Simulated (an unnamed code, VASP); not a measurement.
**ZnSi53N72 (Zn_Si) in two plane-wave programs**

Wanted: the spread between two codes on one cell, functional and k mesh. The cell is taken from a series of runs on this material, whose earlier steps may have relaxed, scaled, displaced or heated it; both programs get it as it stands.

Calculated with the unnamed code; plane waves, with VASP 6.6.1 beside it; PBEsol.

**1. Set-up**

The cell holds 126 atoms: 53 Si, 72 N and 1 Zn. Cell: a = 13.206 Å, b = 13.206 Å, c = 8.731 Å, α = 90.0°, β = 90.0°, γ = 120.0°. It derives from Si3N4 (Si3N4 (P6_3/m)). Nearest the centre at fractional (0.353, 0.473, 0.583): Zn126 at 0.03 Å, N79 at 1.89 Å, N88 at 1.91 Å, N84 at 1.91 Å, N112 at 1.91 Å, Si2 at 2.91 Å, Si37 at 2.91 Å, Si31 at 3.06 Å. The cell carries charge +1.

**2. The unnamed code: single point, PBEsol**

The unnamed code runs on its PAW soft_1 files.

With cell and atoms fixed, the geometry can't cause a difference; cores, projectors, grids and the points listed under the comparison can.

input.yaml

```yaml
crystal:
  checkpoint: "../qp1_M1.relax.run"
  host: checkpoint
total_charge: 1
basis:
  ecutwfc: 420
  xc_grid: 2
hamiltonian:
  xc: pbesol
  pseudopotentials: { kind: paw, paw: { folder: soft_1 }, xc_functional: pbe }
kpoints:
  mp_grid: { grid: [2, 2, 2], shift: [0.5, 0.5, 0.5] }
magnetization:
  spin_polarized: true
  initial_magnetization: 1
  spin_locking: { lock_magnetization: hard }
scf:
  occupations: { method: fermi_dirac, width: 0.01 }
  max_iter: 100
output:
  forces: true
  eigenvalues: true
  charged_corrections:
    epsilon: [4.29, 4.29, 4.37]
    static_epsilon: [8.29, 8.29, 8.25]
    defect_position: [0.352834, 0.473222, 0.583333]
  eigenstates: { localisation: true }
  populations: true
  efg: {}
checkpoint:
  read: "../qp1_M1.relax.run"
  write: "../qp1_M1.point.run"
  compress: false
  write_wavefunctions: false
  write_every: 100000
```

Started as:

```sh
dft run input.yaml --threads 4 --pin off --max-ram 15073MiB --backend cpu --events-out ev --progress --plain --runs-dir out
```

Numbers of over 12 decimals in the logs are rounded to 6 here.

Log:

```text
crystal.checkpoint: the structure is that of <dir>, a `relax` run, at its step 7: its result, under pbesol at a charge of 1 e; 126 atoms read, 0 with a starting moment; crystal.structure_sha256 for this input is
Engine: dft, aarch64-unknown-linux-gnu
Pseudopotentials: kind: paw
Pseudopotential: Si, paw, valence charge 4, recommended cutoff 420 eV (normal), soft_1/Si.paw
Pseudopotential: N, paw, valence charge 5, recommended cutoff 420 eV (normal), soft_1/N.paw
Pseudopotential: Zn, paw, valence charge 12, recommended cutoff 420 eV (normal), soft_1/Zn.paw
Functional definition: PBEsol
  exchange = pbesol_x
  correlation = pbesol_c
Crystal: 126 atoms, lattice volume = 1318.628 Å³
Basis set: ecut = 420 eV, 25805 PW (Γ), exchange–correlation on 180×180×120 points (8 copies of the dense FFT grid, shifted against one another)
Bands: 418, of which v1, the nominal top of the filled ones, is band 292 counted from 1 (291 counted from 0)
Symmetry: 1 space group operations
Space group: P1 (ITA 1), of the structure as read, at distance tolerance 1.1e-4 Å
Magnetic group: BNS 1.1 (UNI 1), of the structure as read, at distance tolerance 1.1e-4 Å
k-points: 4 of 8 (time reversal used)
Non-local potential: Si, projectors of the file, l = 0: 2, l = 1: 2, l = 2: 1
Non-local potential: N, projectors of the file, l = 0: 2, l = 1: 2, l = 2: 1
Non-local potential: Zn, projectors of the file, l = 0: 2, l = 1: 2, l = 2: 3, l = 3: 1
PAW form: soft (Blöchl's): semilocal exchange-correlation on the pseudo side does not see the compensation charge
PAW frozen core: Si, regenerated for the run's functional, and the local potential with it (the file was generated under x = pbe(κ = 0.804, μ = 0.219515), c = pbe(β = 0.066725))
PAW frozen core: N, regenerated for the run's functional, and the local potential with it (the file was generated under x = pbe(κ = 0.804, μ = 0.219515), c = pbe(β = 0.066725))
PAW frozen core: Zn, regenerated for the run's functional, and the local potential with it (the file was generated under x = pbe(κ = 0.804, μ = 0.219515), c = pbe(β = 0.066725))
PAW one-centre angular grid: Si, 110 points (default); XC on 64 Gauss nodes
PAW one-centre angular grid: N, 110 points (default); XC on 64 Gauss nodes
PAW one-centre angular grid: Zn, 590 points (default); XC on 64 Gauss nodes
Initial density: read from a saved state, or passed on in memory by an earlier SCF of this step, an earlier step, the calling program or the single point that the run made first
Stability of the state it starts from, as read at its close in the collinear treatment: not read negative (Ritz values of 1 − χ₀K, real part plus size of imaginary part, from 0.54 to 0.86, by its mixing steps under no symmetry); read among states of the locked total moment alone; its run was given moments
Starting moments: Σ|m| = 1 μB on 126 of 126 sites; this step starts from the density that it was given
Initial wavefunctions: pseudopotential atomic-orbital guess — the wavefunctions supplied were not used: k-point sampling differs
Functional: x = pbesol(κ = 0.804, μ = 0.123457), c = pbesol(β = 0.046)
iter 1 solved again at ethr=4.29e-5 eV; its pass at ethr=3.10e-3 eV (dr2=2.50e-1 eV) is discarded
SCF iter   1: F=—  HF=-63625.498929 eV  |F-HF|=—  |Δ(HF+E_count)|=         —  Δρ=2.15e-3 (↑2.15e-3 ↓1.25e-3)  dr2=2.52e-1  dr2_m=1.77e-2  M=1.000 μB ∫|m|=1.764 μB  β_m=0.30  ethr=4.29e-5  ⟨swp⟩=7.0  Hψ=24579  notcnv=0
preconditioner: auto → Kerker (q_TF=auto, 2.381 Å⁻¹)  [metal: Δε(μ)=0.001 eV  Ē_g=14.132 eV  σ=0.010 eV  W_gap=0.02  n_scr=282 (ndim 8)  ℏωp=24.7 eV  f_vac=0.036  D(μ)=35.25/eV (n_scr^D=246)]
spin=Collinear: Kerker preconditioning applied to the charge; magnetization (m = ρ↑ − ρ↓) channel mixes plain (no charge-response kernel on spin).
SCF iter   2: F=—  HF=-63625.490865 eV  |F-HF|=—  |Δ(HF+E_count)|=   8.06e-3  Δρ=7.21e-4 (↑4.63e-4 ↓7.21e-4)  dr2=2.32e-2  dr2_m=2.73e-3  M=1.000 μB ∫|m|=1.883 μB  β_m=0.31  ethr=4.29e-5  ⟨swp⟩=1.8  Hψ=3610  notcnv=0
preconditioner: auto → Resta (q_TF=auto, 2.381 Å⁻¹)  ε∞=4.0  [insulator: Δε(μ)=0.033 eV  Ē_g=14.139 eV  σ=0.010 eV  W_gap=0.67  n_scr=282 (ndim 8)  ℏωp=24.7 eV  f_vac=0.036  D(μ)=19.37/eV (n_scr^D=106)  ε∞_Penn≈4.0]
spin=Collinear: Resta preconditioning applied to the charge; magnetization (m = ρ↑ − ρ↓) channel mixes plain (no charge-response kernel on spin).
SCF iter   3: F=—  HF=-63625.489016 eV  |F-HF|=—  |Δ(HF+E_count)|=   1.85e-3  Δρ=5.64e-4 (↑5.64e-4 ↓3.70e-4)  dr2=1.16e-2  dr2_m=2.03e-3  M=1.000 μB ∫|m|=1.840 μB  β_m=0.39  ethr=3.98e-6  ⟨swp⟩=6.4  Hψ=5112  notcnv=0  defer=1
SCF iter   4: F=—  HF=-63625.488758 eV  |F-HF|=—  |Δ(HF+E_count)|=   2.58e-4  Δρ=4.21e-4 (↑1.70e-4 ↓4.21e-4)  dr2=5.15e-3  dr2_m=8.00e-4  M=1.000 μB ∫|m|=1.809 μB  β_m=0.39  ethr=1.98e-6  ⟨swp⟩=2.1  Hψ=4245  notcnv=0
[...]
k-point 3 ↓: bands = [... 288 lower, 7.6632, 7.7885, 7.8852, 8.0449, 8.1473, 12.6808, 12.7662, 12.8723, ... 122 higher]
--- Löwdin populations: 126 sites ---
  site symbol       q [e]    m [muB]
     0     Si      2.6364     0.0002
     1     Si      2.6602    -0.0039
     2     Si      2.6362     0.0002
     3     Si      2.6386    -0.0001
     4     Si      2.6330    -0.0024
     5     Si      2.6368     0.0005
     6     Si      2.6416    -0.0005
     7     Si      2.6375    -0.0006
     8     Si      2.6365    -0.0005
     9     Si      2.6400    -0.0025
    10     Si      2.6383    -0.0005
    11     Si      2.6371     0.0003
    12     Si      2.6367     0.0008
    13     Si      2.6392    -0.0027
    14     Si      2.6365    -0.0001
    15     Si      2.6372    -0.0000
    16     Si      2.6370    -0.0009
    17     Si      2.6375    -0.0005
    18      N      5.8954    -0.0144
    19      N      5.8623     0.1038
    20      N      5.9007    -0.0006
    21      N      5.8715    -0.0091
    22      N      5.9014    -0.0021
    23      N      5.8896     0.0142
[...]
118      N      5.8888     0.0232
   119      N      5.8950    -0.0010
   120      N      5.8804     0.0088
   121      N      5.8921     0.0022
   122      N      5.8908     0.0006
   123      N      5.8945     0.0004
   124      N      5.8848     0.0115
   125      N      5.8936     0.0054
  spilling = 0.013984 (of n_electrons = 583.000000)
```

The job ended after 13 min (4 threads of Arm Neoverse V1, shared host; peak memory 10 GiB).

The column dr2 measures how far the density is from self-consistency, as an energy; F and HF (Harris–Foulkes) agree once it is small.

**3. VASP: single point, PBEsol**

The same cell, functional, mesh and smearing now go to VASP, with its own data sets.

Lines of VASP's logs that name or quote its potential files are left out.

INCAR

```
SYSTEM = ZnSi53N72
PREC = Accurate
ENCUT = 520
EDIFF = 1E-06
NELM = 200
ISMEAR = -1
SIGMA = 0.01
LREAL = Auto
ALGO = Normal
GGA = PS
NELECT = 583
NBANDS = 384
ISPIN = 2
MAGMOM = 0 0 0 -0 -0 0 0 -0 -0 -0 -0 0 0 0 0 -0 -0 -0 0 -0 -0 -0 0 0 -0 -0 -0 -0 0 0 -0 0 -0 -0 0 0 0 0 -0 -0 0 0 -0 -0 -0 -0 0 0 0 0 -0 -0 0 -0.01 0.07 -0 -0.01 -0 0.01 0.01 0.01 0 -0 0.02 0 -0 0.01 0 0 0.01 -0 0.01 0 -0 0 0.01 0 -0 0.32 -0 -0.01 0 0.01 -0.07 -0 0 0 0.07 -0 -0.01 0.02 0 0.01 0.01 -0.01 0.01 0 0 -0 0.01 -0.01 -0.01 0.07 -0 -0.01 0 0.01 0.01 0.01 0 0 0.07 -0 -0.01 0.02 0 0 0.02 -0 0.01 0 0 0 0.01 0 0.03
LORBIT = 11
LWAVE = .FALSE.
LCHARG = .FALSE.
ISIF = 2
ISYM = 0
NUPDOWN = 1
LASPH = .TRUE.
GGA_COMPAT = .FALSE.
KPAR = 4
```

POSCAR

```
ZnSi53N72
1.0
   11.4366858822      6.6029736727      0.0000000000
  -11.4366858822      6.6029736727      0.0000000000
    0.0000000000      0.0000000000      8.7307673276
Si N Zn
53 72 1
Direct
    0.0194171185      0.8066009667      0.2491103263
    0.3530007368      0.4757852435      0.2501659865
[... 7 atom lines left out ...]
    0.1934699486      0.2124117896      0.2507804865
[... 3 atom lines left out ...]
    0.4554154473      0.3148259802      0.2504605078
[... 7 atom lines left out ...]
    0.5498338118      0.6891922753      0.4143111409
[... 1 atom line left out ...]
    0.1362714930      0.4534399683      0.4151544451
[... 2 atom lines left out ...]
    0.1897850049      0.2063795785      0.5835288108
    0.5274421706      0.8797020392      0.5834006272
[... 1 atom line left out ...]
    0.1201991629      0.6470440034      0.5833033832
    0.4578370809      0.3127190999      0.5834323339
[... 2 atom lines left out ...]
    0.6474848274      0.5284259297      0.4167521825
    0.9800511400      0.1935656740      0.4159541164
[... 1 atom line left out ...]
    0.3529655896      0.4757912373      0.9166736403
[... 2 atom lines left out ...]
    0.5500114481      0.6893203552      0.7525295634
[... 1 atom line left out ...]
    0.1361359371      0.4532982875      0.7514793454
[... 2 atom lines left out ...]
    0.1933084515      0.2122561613      0.9160321372
[... 3 atom lines left out ...]
    0.4553619822      0.3147253714      0.9162770576
[... 2 atom lines left out ...]
    0.6475040917      0.5285114465      0.7498696619
    0.9798808404      0.1934901262      0.7508608963
[... 1 atom line left out ...]
    0.3338986232      0.3340352631      0.2535549227
[... 4 atom lines left out ...]
    0.2119183506      0.4556136759      0.2502615690
[... 3 atom lines left out ...]
    0.4220679032      0.5470572026      0.0833582597
[... 5 atom lines left out ...]
    0.5486716956      0.7619346370      0.2480971301
[... 5 atom lines left out ...]
    0.5775142368      0.4538216876      0.2500258361
[... 2 atom lines left out ...]
    0.3315764843      0.3205412132      0.5839987494
[... 1 atom line left out ...]
    0.9969342216      0.3321281105      0.4108890397
[... 1 atom line left out ...]
    0.6700350511      0.6691441834      0.4171161938
    0.1984462860      0.4507513256      0.5833381557
[... 3 atom lines left out ...]
    0.4321035919      0.5535715687      0.4014190848
[... 1 atom line left out ...]
    0.1214466402      0.5770123685      0.4151533640
    0.4594762262      0.2432827344      0.4155405022
[... 1 atom line left out ...]
    0.2039932359      0.0830040286      0.5833545083
    0.5457837891      0.7581626833      0.5834267453
[... 1 atom line left out ...]
    0.1192629800      0.2092941923      0.4168801860
[... 3 atom lines left out ...]
    0.5775396116      0.4536503592      0.5833654937
[... 2 atom lines left out ...]
    0.3337999593      0.3339720961      0.9128966256
[... 1 atom line left out ...]
    0.9967536673      0.3320120033      0.7559978725
[... 1 atom line left out ...]
    0.6700525826      0.6691679821      0.7496789724
    0.2119104704      0.4556401010      0.9163616822
[... 3 atom lines left out ...]
    0.4324707767      0.5534937484      0.7655351301
[... 1 atom line left out ...]
    0.1213417896      0.5769271944      0.7515479739
    0.4596534382      0.2432588192      0.7513257595
[... 2 atom lines left out ...]
    0.5487464062      0.7619567254      0.9187427261
[... 1 atom line left out ...]
    0.1190664949      0.2091974469      0.7500083527
[... 3 atom lines left out ...]
    0.5774534144      0.4539421084      0.9167069465
[... 1 atom line left out ...]
    0.3546495471      0.4759518346      0.5835739187
```

KPOINTS

```
Points of the shifted mesh
8
Reciprocal
 0.2500000000  0.2500000000  0.2500000000 1
 0.2500000000  0.2500000000  0.7500000000 1
 0.2500000000  0.7500000000  0.2500000000 1
 0.2500000000  0.7500000000  0.7500000000 1
 0.7500000000  0.2500000000  0.2500000000 1
 0.7500000000  0.2500000000  0.7500000000 1
 0.7500000000  0.7500000000  0.2500000000 1
 0.7500000000  0.7500000000  0.7500000000 1
```

PAW data sets: Si, N and Zn (PBE family, release 64).

Started as:

```sh
mpirun -np 16 vasp_std
```

Log:

```text
[banner, memory and clock lines left out]
running   16 mpi-ranks, on    1 nodes
[...]
|                                                                             |
|           W    W    AA    RRRRR   N    N  II  N    N   GGGG   !!!           |
|           W    W   A  A   R    R  NN   N  II  NN   N  G    G  !!!           |
|           W    W  A    A  R    R  N N  N  II  N N  N  G       !!!           |
|           W WW W  AAAAAA  RRRRR   N  N N  II  N  N N  G  GGG   !            |
|           WW  WW  A    A  R   R   N   NN  II  N   NN  G    G                |
|           W    W  A    A  R    R  N    N  II  N    N   GGGG   !!!           |
|                                                                             |
|     For optimal performance we recommend to set                             |
|       NCORE = 2 up to number-of-cores-per-socket                            |
|     NCORE specifies how many cores store one orbital (NPAR=cpu/NCORE).      |
|     This setting can greatly improve the performance of VASP for DFT.       |
[...]
DAV:   5    -0.122044149911E+04   -0.40292E+00   -0.40249E+00 16912   0.354E+00BRMIX: very serious problems
 the old and the new charge density differ
 old charge density:   584.00000 new  583.00000
BRMIX: very serious problems
 the old and the new charge density differ
 old charge density:   584.00000 new  583.00000
BRMIX: very serious problems
 the old and the new charge density differ
 old charge density:   584.00000 new  583.00000
BRMIX: very serious problems
 the old and the new charge density differ
 old charge density:   584.00000 new  583.00000
    0.890E+01
DAV:   6    -0.108503156878E+04    0.13541E+03   -0.53556E+02 17944   0.947E+01    0.490E+01
DAV:   7    -0.107997651541E+04    0.50551E+01   -0.15930E+02 17432   0.370E+01    0.244E+01
DAV:   8    -0.108089480803E+04   -0.91829E+00   -0.47151E+01 18280   0.166E+01    0.142E+01
DAV:   9    -0.107970327291E+04    0.11915E+01   -0.76220E+00 17672   0.747E+00    0.822E+00
[...]
DAV:  26    -0.107944426539E+04   -0.96519E-05   -0.53134E-05 16288   0.122E-02    0.158E-02
DAV:  27    -0.107944426836E+04   -0.29685E-05   -0.21327E-05 16296   0.870E-03    0.912E-03
DAV:  28    -0.107944426936E+04   -0.99621E-06   -0.42705E-06 10408   0.380E-03
   1 F= -.10794443E+04 E0= -.10794411E+04  d E =-.640117E-02  mag=     1.0000
```

Parts of OUTCAR (step 3):

```text
 magnetization (x)
# of ion       s       p       d       tot
------------------------------------------
    1        0.000   0.000   0.000   0.000
    2       -0.001  -0.001   0.000  -0.001
    3        0.000   0.000   0.000   0.000
    4        0.000   0.000   0.000   0.000
    5        0.000  -0.000   0.000  -0.000
    6       -0.000  -0.000   0.000  -0.000
[...]
124       -0.000  -0.004   0.000  -0.004
  125        0.000   0.001   0.000   0.001
  126       -0.003  -0.002   0.040   0.035
--------------------------------------------------
tot          0.009   0.650   0.040   0.700
```

The run ends at a pressure of 0.47 GPa, with forces up to 0.24 eV/Å.

**4. Side by side**

Known differences besides the potentials themselves: VASP starts from the moments at which the unnamed code ended; the cutoff is 420 eV in the unnamed code and 520 eV in VASP (PREC = Accurate, projectors in real space); the unnamed code makes its cores anew for this functional, VASP keeps those of its PBE data sets; site moments are counted in spheres of each program's own size. Total energies have different zeros and are not compared.

Both answers:

```
                             quantity  unnamed  VASP  difference
total moment, fixed by the input (μB)    1.00  1.00        0.00
                   moment on N79 (μB)    0.32  0.33       -0.01
                   moment on N84 (μB)   -0.07  0.12       -0.20
                  moment on N103 (μB)    0.07  0.07        0.00
                   moment on N55 (μB)    0.07  0.07        0.00
                   moment on N88 (μB)    0.07  0.02       +0.05
                  moment on N112 (μB)    0.07  0.02       +0.05
```

Forces on 7 of the 126 atoms, those with the largest forces and the largest differences (eV/Å; atoms numbered as in POSCAR):

```
atom         unnamed x, y, z           VASP x, y, z
 Si2    -0.004, 0.012, 0.067    0.005, 0.043, 0.152
 Si9   0.005, -0.099, -0.011  0.010, -0.147, -0.011
Si22  -0.016, -0.099, -0.005  -0.066, -0.198, 0.016
Si24     0.096, 0.073, 0.182    0.078, 0.093, 0.155
Si37    0.018, 0.015, -0.085   0.026, 0.046, -0.175
Si40   -0.023, -0.115, 0.017  -0.076, -0.223, 0.001
Si42    0.082, 0.076, -0.180   0.063, 0.098, -0.150
```

The forces differ by 19 meV/Å r.m.s., which is 40.0 % of the r.m.s. force of 0.047 eV/Å (both taken over all components). The cell carries a charge of +1 e against a uniform background, so its pressure also hangs on how the neutralising background is counted, and in a defect's cell a gap may be the spacing between its levels. The two runs ended with unlike total or site moments, perhaps in different magnetic states; the other differences may follow from that, so they don't measure the programs' precision.

**5. Results**

```
difference in moment on N84 (single point, PBEsol) : -0.2 μB
r.m.s. force difference (single point, PBEsol)     : 19 meV/Å
```

In words: The r.m.s. force difference is 19 meV/Å (single point, PBEsol), beyond the 12 meV/Å picked in this series as the mark of a large difference. The runs of the single point, PBEsol pair ended with unlike moments, so it says little about numerical agreement. By the marks of this series, far apart in the single point, PBEsol pair: the r.m.s. force difference, 19 meV/Å. What causes the difference of the single point, PBEsol pair stays open here. How closely two codes agree says nothing of how well the functional describes the real material.

[Lines on the potential files, build, host, timing and source positions are cut from VASP's logs without a mark.]

[Logs are printed without paths, hosts, clocks, repeated set-up lines and the standing remarks that a program may print on its own settings, such as how far it seeks lower states.]

[Hosts, paths, dates, database ids (printed as entryN), source tags and the programs' standing remarks are cut or masked in the printed files.]

[VASP runs that did not converge can be left out without a line of their own.]
